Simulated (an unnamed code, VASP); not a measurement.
**One calculation of GaAs, two programs**

Contents of INCAR:

```
ALGO = Normal ; EDIFF = 1E-7
EDIFFG = -0.01 ; ENCUT = 600
GGA = RP ; IBRION = 2
ISIF = 3 ; ISMEAR = -1
IVDW = 13 ; LASPH = True
LCHARG = False ; LREAL = False
LWAVE = False ; NELM = 60
NSW = 40 ; PREC = Accurate
SIGMA = 0.05
```

File KPOINTS:

```
k-points
0
Gamma
  8 8 4
```

POSCAR

```
GaAs
1.0
    3.9935904432      0.0000000000      0.0000000000
   -1.9967952216      3.4585507761      0.0000000000
    0.0000000000      0.0000000000      6.5861091900
As Ga
2 2
Direct
    0.6666666667      0.3333333333      0.8740159000
    0.3333333333      0.6666666667      0.3740159000
    0.6666666667      0.3333333333      0.4999841000
    0.3333333333      0.6666666667      0.9999841000
```

File input.yaml:

```yaml
crystal:
  lattice:
    - [3.9935904432, 0.0, 0.0]
    - [-1.9967952216, 3.4585507761, 0.0]
    - [0.0, 0.0, 6.58610919]
  atoms:
    - { symbol: As, position: [0.6666666667, 0.3333333333, 0.8740159] }
    - { symbol: As, position: [0.3333333333, 0.6666666667, 0.3740159] }
    - { symbol: Ga, position: [0.6666666667, 0.3333333333, 0.4999841] }
    - { symbol: Ga, position: [0.3333333333, 0.6666666667, 0.9999841] }
hamiltonian:
  xc: rpbe
  pseudopotentials: { kind: paw }
  dispersion: d4
kpoints:
  mp_grid: { grid: [8, 8, 4] }
scf:
  occupations: { method: fermi_dirac, width: 0.05 }
output:
  forces: true
  stress: true
  write_density: true
  write_potential: true
  elf: true
  volumetric_format: npy
relax:
  f_tol: 0.01
  max_steps: 40
  cell: { stress_tol: 0.05 }
```

Measurements of this composition are mostly on another form, of space group No. 216.

Alike in both runs: task relaxation of cell and atoms; functional RPBE; dispersion D4; k mesh 8 × 8 × 4; occupations fermi-dirac, width 0.05 eV; no spin polarisation.

```csv
,VASP,unnamed code
version,VASP 6.6.1,unnamed code
potentials or method,"VASP PAW PBE potentials, release 64 (As, Ga_d)",unnamed-code PAW
plane-wave cutoff (eV),600,420
valence electrons in the cell,36,56
```

|  | VASP | unnamed code | unnamed code less VASP |
| --- | --- | --- | --- |
| gap on the k mesh at the Fermi level, each at its own relaxed structure (eV) | 0.74 | 0.75 | +0.011 |
| relaxed volume (Å³/atom) | 22.31 | 22.25 | -0.056 |
| relaxed cell length with the largest relative difference (Å) | 3.968 | 3.964 | -0.0039 |
| energy change over the relaxation (meV/atom) | -2 | -2 | -0.4 |

The two sets of potentials don't hold the same shells in valence.

Caveats: the PAW data sets were made with another functional, which shifts forces and pressure a little (VASP); the plane-wave basis is chosen anew once the cell has moved, so the energies of steps on either side of that aren't comparable (unnamed code); the PAW data sets come from PBE, with cores solved anew for the run's functional, which leaves a small shift of forces and pressure (unnamed code). As with any semilocal functional, this RPBE gap is likely too small. A k mesh can miss the band edges.

Run times:

- unnamed code: 48 s of wall time on 2 threads of an Intel Xeon at 2.5 GHz (Skylake/Cascade Lake), started by `dft run input.yaml --threads 2 --pin off --max-ram 5632MiB --backend cpu --events-out ev --progress --plain --runs-dir out`.

Each time is that of a single run on a shared host, so it is rough. The unnamed code's time covers its whole relaxation, of 4 steps. The unnamed code was a development build.
